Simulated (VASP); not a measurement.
Here is a VASP 6.6.1 calculation.

POSCAR

```
RbCl
3.936
    0.999992507622      0.000000000000      0.000000000000
    0.000000000000      0.999992507622      0.000000000000
    0.000000000000      0.000000000000      0.999992507622
Rb Cl
1 1
Direct
    0.0000000000      0.0000000000      0.0000000000
    0.5000000000      0.5000000000      0.5000000000
```

The input INCAR.step1:

```
PREC = Accurate ; ENCUT = 500
EDIFF = 1E-5 ; ISMEAR = -1
SIGMA = 0.02 ; LREAL = False
LASPH = True ; NELM = 100
ALGO = Normal ; ISIF = 2
LWAVE = True ; LCHARG = False
NBANDS = 14 ; GGA = PE
```

INCAR.step2

```
PREC = Accurate ; ENCUT = 500
EDIFF = 1E-6 ; ISMEAR = -1
SIGMA = 0.02 ; LREAL = False
LASPH = True ; NELM = 100
ALGO = Normal ; ISIF = 2
LWAVE = False ; LCHARG = False
METAGGA = R2SCAN ; LHFCALC = True
AEXX = 0.25 ; LMIXTAU = True
PRECFOCK = Fast ; HFRCUT = -1
IVDW = 13 ; VDW_S6 = 1.0
VDW_S8 = 0.8992 ; VDW_A1 = 0.4778
VDW_A2 = 5.8779 ; NBANDS = 14
ISTART = 1
```

File KPOINTS:

```
Automatic mesh
0
Gamma
  4 4 4
```

File KPOINTS_OPT:

```
path GXMGRX,MR
8
line-mode
reciprocal
 0.0000000000  0.0000000000  0.0000000000  G
 0.0000000000  0.5000000000  0.0000000000  X

 0.0000000000  0.5000000000  0.0000000000  X
 0.5000000000  0.5000000000  0.0000000000  M

 0.5000000000  0.5000000000  0.0000000000  M
 0.0000000000  0.0000000000  0.0000000000  G

 0.0000000000  0.0000000000  0.0000000000  G
 0.5000000000  0.5000000000  0.5000000000  R

 0.5000000000  0.5000000000  0.5000000000  R
 0.0000000000  0.5000000000  0.0000000000  X

 0.5000000000  0.5000000000  0.0000000000  M
 0.5000000000  0.5000000000  0.5000000000  R
```

Potentials or basis: VASP PAW PBE potentials, release 64 (Rb_pv, Cl).

Launch:

```sh
$ cat potpaw_PBE.64/Rb_pv/POTCAR potpaw_PBE.64/Cl/POTCAR > POTCAR
$ cp INCAR.step1 INCAR
$ mpirun -np 1 vasp_std > vasp.out
$ cp INCAR.step2 INCAR
$ mpirun -np 1 vasp_std > vasp.out
```

Task: Estimate the band gap on the k mesh.

Result: 7.47 eV, indirect (least direct gap 7.58 eV).

Task: Estimate the pressure.

Result: -0.2 GPa.

Task: What does it give for the band gap along the path?

Result: 7.47 eV, indirect (least direct gap 7.58 eV).

Levels at the corners of the path, in eV from the valence-band top:
```csv
point,band 4,band 5,band 6,band 7,band 8,band 9,band 10,band 11
Γ,-9.08,-0.10,-0.10,-0.10,7.47,8.65,8.65,14.00
X,-9.01,-1.63,-0.22,-0.22,10.13,10.82,10.95,12.44
X,-9.01,-1.63,-0.22,-0.22,10.13,10.82,10.95,12.44
M,-8.96,-0.92,-0.92,0.00,8.67,9.50,11.59,11.59
M,-8.96,-0.92,-0.92,0.00,8.67,9.50,11.59,11.59
Γ,-9.08,-0.10,-0.10,-0.10,7.47,8.65,8.65,14.00
Γ,-9.08,-0.10,-0.10,-0.10,7.47,8.65,8.65,14.00
R,-9.42,-1.32,-1.32,-1.32,12.32,12.32,12.32,12.63
R,-9.42,-1.32,-1.32,-1.32,12.32,12.32,12.32,12.63
X,-9.01,-1.63,-0.22,-0.22,10.13,10.82,10.95,12.44
M,-8.96,-0.92,-0.92,0.00,8.67,9.50,11.59,11.59
R,-9.42,-1.32,-1.32,-1.32,12.32,12.32,12.32,12.63
```

Caveat: the PAW data sets were made with another functional, which shifts forces and pressure a little.

The r2SCAN0+D4 band structure behind this (2 atoms in its input) took 8 min of wall time on one MPI rank of Intel Xeon Platinum 8488C (Sapphire Rapids). The host was shared, so the time is rough.
